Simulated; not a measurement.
## ZrO2 with Sc replacing Zr: Gradients around a point defect

Defect: Sc replacing Zr, cell charge -1, 24 atoms; a supercell of ZrO2 (fluorite type, Fm-3m) built from a Materials Project structure (computed, not necessarily an observed phase), with the ions relaxed around the defect (PBE).

Space group Fm-3m (No. 225); a = 10.1803 Å.

| site | Wyckoff | site symmetry | x | y | z |
| --- | --- | --- | --- | --- | --- |
| Sc | 4a | m-3m | 0.0000 | 0.0000 | 0.0000 |
| Zr2 | 24d | m.mm | 0.2500 | 0.2500 | 0.0000 |
| Zr8 | 4b | m-3m | 0.5000 | 0.5000 | 0.5000 |
| O9 | 32f | .3m | 0.1266 | 0.1266 | 0.1266 |
| O12 | 32f | .3m | 0.6241 | 0.3759 | 0.3759 |

One atom of each set is listed; the run and its k-mesh use a cell of 24 atoms with edges of 7.20, 7.20, 7.20 Å.

The numbers come from a DFT calculation (PBE, plane waves and PAW, scalar-relativistic, 420 eV cutoff, Γ-centred 3×3×3 k-points, Fermi–Dirac smearing 0.01 eV, cell charge -1).

Conventions: |V_zz| ≥ |V_yy| ≥ |V_xx|, η = (V_xx − V_yy)/V_zz, C_Q = eQV_zz/h.

Moments used: Q(45Sc) = -220.0 mb; Q(17O) = -25.58 mb; Q(91Zr) = -176.0 mb.

(1) List the sites by distance from the defect with their parameters.

## Answers

(1) The run is not spin-polarised.

```csv
site,atoms alike,distance (Å),to the next image (Å),V_zz (10²¹ V/m²),η,C_Q (MHz)
Sc,1,0.00,7.20,0.00,–,0
O9,8,2.23,5.53,-0.26,0.00,0.163
Zr2,6,3.60,3.60,1.58,0.67,-6.73
O12,8,4.22,4.22,-0.32,0.00,0.198
Zr8,1,5.09,5.09,0.00,–,0
```

In the pure host every site is cubic and has no gradient, so all of these come from the defect and its images.

The impurity has 8 O at 2.23 Å.

The defect repeats with the cell of 24 atoms, so it feels its images. Zr2, O12 and Zr8 lie about as near to a second image as to the first, so V_zz and η there (zeros too) aren't those beside a lone defect. The relaxation keeps the site symmetry m-3m of the start, so the impurity can't leave its site; a start off the site could end lower. This high-symmetry form of ZrO2 is unstable when cold, to shifts of the oxygen columns, towards the tetragonal form. The symmetry of the cell holds that distortion back, wholly or in part, and it would change the field gradients, the more the larger the distortion. A uniform background compensates the cell's charge. Without spin–orbit coupling (the program notes it for Zr) the gradients can shift by some per cent, and by up to a factor of two, as the program warns.

Run time: the run behind this (24 atoms in its input) took 26 s of wall time on one thread of Arm Neoverse V2. The command was `dft run input.yaml --threads 1 --pin off --max-ram 2560MiB --backend cpu --events-out ev --progress --plain --runs-dir out`. The machine was shared, and the program was a development build.
